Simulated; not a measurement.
BaTiO3: stiffness from a series of strains

```xyz
5
Lattice="2.8277 1.6326 2.3177 -2.8277 1.6326 2.3177 0.0000 -3.2651 2.3177" Properties=species:S:1:pos:R:3 pbc="T T T"
Ba    0.0000    0.0000    0.0000
Ti    0.0000    0.0000    3.5739
O     0.0000   -1.5996    4.5536
O    -1.3853    0.7998    4.5536
O     1.3853    0.7998    4.5536
```

Atom numbers follow the list: Ba1, Ti2, O3, O4, O5.

The geometry is COD entry 9014756, unchecked; take it as a test cell.

Spin–orbit coupling is left out, though it moves levels of the heavy atoms by tenths of an eV or more.

Level of theory: DFT, LDA, all-electron LAPW, scalar-relativistic.

Sampling and basis: a Γ-centred 9×9×9 k mesh, Fermi–Dirac smearing of 0.05 eV, basis error target 1 meV/atom, no spin polarisation.

The strain is applied along the Cartesian axes of the cell as listed (the other components stay zero). Fractional coordinates are held (clamped ions).

σ is the change of stress from the unstrained cell, whose pressure is -5.96 GPa (positive in compression); in σ tension is positive, so slopes are stress–strain coefficients at that pressure.

Only quantities that a quadratic follows smoothly over the whole series are listed; rougher ones are left out.

| εzz | σzz (GPa) | σxx (GPa) |
| --- | --- | --- |
| -0.0300 | -9.77 | -2.78 |
| -0.0200 | -6.32 | -1.78 |
| -0.0100 | -3.07 | -0.86 |
| 0.0000 | 0.00 | 0.00 |
| 0.0100 | 2.89 | 0.80 |
| 0.0300 | 8.18 | 2.22 |

Q: Fit the series and read off the stiffness at zero strain.

A: Least-squares fits y = p0 + p1 x + p2 x² to the rows give σzz (GPa): p1 = 299, p2 = -880; σxx (GPa): p1 = 83.2, p2 = -310. So C33 = 299 GPa and C13 = 83 GPa, for these axes.

Q: One run, at εzz = 0.0200, is withheld. Predict its row.

A: The fits give 5.63, 1.54; the run gave 5.61, 1.54.

Cost: 7 timed runs behind this (inputs of 5 atoms) took 33 s to 3.5 min of wall time each (median 78 s), on 2 threads of various AMD EPYC, Arm Neoverse and Intel Xeon processors. Launch command: `dft run input.yaml --threads 2 --pin off --max-ram 8192MiB --backend cpu --events-out ev --progress --plain --runs-dir out`. The hosts were shared, and the program was a development build.
